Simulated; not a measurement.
A (001) slab of HfS (P-6m2 (No. 187)), 8 planes, outer planes Hf (top) and S (bottom), with 8 atoms (Hf4S4) in a surface cell of A = 10.003 Å², as cut from the bulk:

```yaml
crystal:
  lattice:
    - [3.39856, 0.00000, 0.00000]
    - [-1.69928, 2.94324, 0.00000]
    - [0.00000, 0.00000, 27.07913]
  atoms:
    - { symbol: S, position: [0.66667, 0.33333, 0.27697] }
    - { symbol: Hf, position: [0.00000, 0.00000, 0.34069] }
    - { symbol: S, position: [0.66667, 0.33333, 0.40441] }
    - { symbol: Hf, position: [0.00000, 0.00000, 0.46814] }
    - { symbol: S, position: [0.66667, 0.33333, 0.53186] }
    - { symbol: Hf, position: [0.00000, 0.00000, 0.59559] }
    - { symbol: S, position: [0.66667, 0.33333, 0.65931] }
    - { symbol: Hf, position: [0.00000, 0.00000, 0.72303] }
```

Theory: DFT PBE, scalar-relativistic, plane waves, PAW. Plane waves to 420 eV, a k mesh through Γ of 12×12×1 on the computed 8-atom cell and Gaussian smearing (0.10 eV); no spin polarisation. The cell repeats along c with a dipole correction in the vacuum.

Against the same 8 atoms in the bulk, the slab as cut lies 2.703 eV higher and the relaxed slab 2.472 eV higher.

**Question.** Work out the surface energy before and after relaxation.

**Answer.** The slab has two faces, so γ = (E_slab − N·E_bulk)/(2A), the mean of both. As cut: 2.703/(2 × 10.003) = 0.1351 eV/Å², and 1 eV/Å² = 16.02 J/m², so γ = 2.16 J/m². Relaxed: 2.472/(2 × 10.003) = 0.1236 eV/Å² = 1.98 J/m². Relaxation recovers 9 % of the cost of cutting.

**Question.** What is the ideal work of this cut, per area?

**Answer.** Griffith's ideal work is 2γ: 4.33 J/m² if the new faces stay rigid, 3.96 J/m² if they relax. One thickness was run, 8 planes, so γ can still shift with it.

Wall time of the runs, where recorded: PBE single point (2 runs, 2 to 8 atoms), 26 to 36 s each; PBE cell relaxation (2 atoms), 92 s; PBE relaxation (8 atoms), 4.1 min. They ran on one thread of various AMD EPYC, Arm Neoverse and Intel Xeon processors. Launch command: `dft run input.yaml --threads 1 --pin off --max-ram 2560MiB --backend cpu --events-out ev --progress --plain --runs-dir out`. The times give a sense of scale, and aren't a controlled comparison. The hosts were shared, and the program was a development build.
